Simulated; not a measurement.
Runs of the program on LaSi3Ir. It takes space group I4mm (No. 107, tetragonal). Conventional cell: a = 4.278 Å, b = 4.278 Å, c = 9.830 Å, α = 90.00°, β = 90.00°, γ = 90.00°. Around Ir (site symmetry 4mm) lie 5 Si at 2.38 to 2.40 Å. La (site symmetry 4mm) is surrounded by 12 Si at 3.15 to 3.34 Å and 5 Ir at 3.39 Å. Si (site symmetry 4mm) is surrounded by 1 Ir at 2.40 Å and 4 Si at 2.60 Å. Si (site symmetry 2mm) has 2 Ir at 2.38 Å and 2 Si at 2.60 Å as nearest neighbours.

```csv
task,level,spin,cell,k mesh,points for each segment of the path,gap on the mesh (eV),pressure (GPa),relaxed volume (Å³/atom),largest force (eV/Å)
relaxation of cell and atoms,LDA,off,relaxed,9 × 9 × 9,-,none,0.0,17.47,-
band structure,LDA,"SOC, no magnetisation",as given,7 × 7 × 7,14,none,-4.1,-,0.29
band structure,PBEsol,off,as given,9 × 9 × 9,14,none,-1.6,-,0.31
relaxation of cell and atoms,PBEsol,off,relaxed,9 × 9 × 9,-,-,0.0,(b),-
band structure,LDA,off,as given,9 × 9 × 9,14,none,(a),-,(c)
```

Alike in all rows: potentials or basis built-in PAW; cutoff (eV) 420; smearing fermi-dirac 0.05 eV.

Task: Estimate the missing entries.

Result: (a) -4.0; (b) 17.77; (c) 0.30.

Caveats: the PAW data sets come from PBE, with cores solved anew for the run's functional, which leaves a small shift of forces and pressure; the plane-wave basis is chosen anew once the cell has moved, so the energies of steps on either side of that aren't comparable (some runs); spin-orbit coupling is left out, which moves the levels of the heavy elements (some runs).

A k mesh can miss the band edges, and rows without SOC leave out spin-orbit coupling on Ir, La.

A gap of «none» marks a metal or a gap under the smearing width.

Runs at the PBE level aren't shown here.

Wall time of the runs with 5 atoms in the input: PBEsol band structure, 10 s; LDA band structure, 11 s; PBEsol cell relaxation, 27 s; LDA cell relaxation, 30 s; LDA band structure with spin-orbit coupling, 59 s. They ran on 2 threads of Intel Xeon 6975P-C (Granite Rapids). Launch command: `dft run input.yaml --threads 2 --pin off --max-ram 5632MiB --backend cpu --events-out ev --progress --plain --runs-dir out`. The times give a sense of scale, and aren't a controlled comparison. The hosts were shared, and the program was a development build.
